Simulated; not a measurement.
Runs of the program on Se. It takes space group P3_121 (No. 152, trigonal). The conventional cell has a = 4.366 Å, b = 4.366 Å, c = 4.954 Å, α = 90.00°, β = 90.00°, γ = 120.00°. Around Se (site symmetry 2) lie 2 Se at 2.37 Å.

| task | level | cell | k mesh | cutoff (eV) | smearing | points for each segment of the path | gap on the mesh (eV) | pressure (GPa) | relaxed volume (Å³/atom) |
| --- | --- | --- | --- | --- | --- | --- | --- | --- | --- |
| relaxation of cell and atoms | PBEsol | relaxed | 7 × 7 × 6 | 420 | fermi-dirac 0.05 eV | - | (a) | 0.0 | (b) |
| relaxation of cell and atoms | RPBE+D4 | relaxed | 7 × 7 × 6 | 420 | fermi-dirac 0.05 eV | - | 0.87 | 0.0 | 22.89 |
| band structure | r2SCAN | as given | 7 × 7 × 6 | 500 | fermi-dirac 0.05 eV | 14 | 1.46 | 1.3 | - |
| phonons | LDA | as given | 6 × 6 × 5 | 420 | fixed | - | 1.19 | - | - |

Alike in all rows: potentials or basis built-in PAW; no spin polarisation.

Problem. Fill in the values left out.

Solution. (a) 0.90; (b) 24.11.

Caveats: the PAW data sets come from PBE, with cores solved anew for the run's functional, which leaves a small shift of forces and pressure; odd divisions of the mesh miss points on the zone boundary, where band edges often lie, so the gap on the mesh can be too wide (some runs); the plane-wave basis is chosen anew once the cell has moved, so the energies of steps on either side of that aren't comparable (some runs); the volume moved by -12 % from the deposited cell, more than functionals usually miss (some runs); the volume moved by over 15 % (some runs); the volume moved by -16 % from the deposited cell, more than functionals usually miss (some runs); the k mesh misses the band edges, so the gap on the mesh is wider than the one along the path (some runs).

A k mesh can miss the band edges, and the runs leave out spin-orbit coupling on Se.

Runs at the PBE level aren't shown here.

Wall-clock times: r2SCAN band structure (3 atoms), 10 s; PBEsol cell relaxation (3 atoms), 12 s; RPBE+D4 cell relaxation (3 atoms), 14 s; LDA phonon run, 76 s. They ran on 2 threads of Intel Xeon Platinum 8581C (Emerald Rapids). Launch command: `dft run input.yaml --threads 2 --pin off --max-ram 5120MiB --backend cpu --events-out ev --progress --plain --runs-dir out`. The times give a sense of scale, and aren't a controlled comparison. The hosts were shared, so the times are rough. The program was a development build.
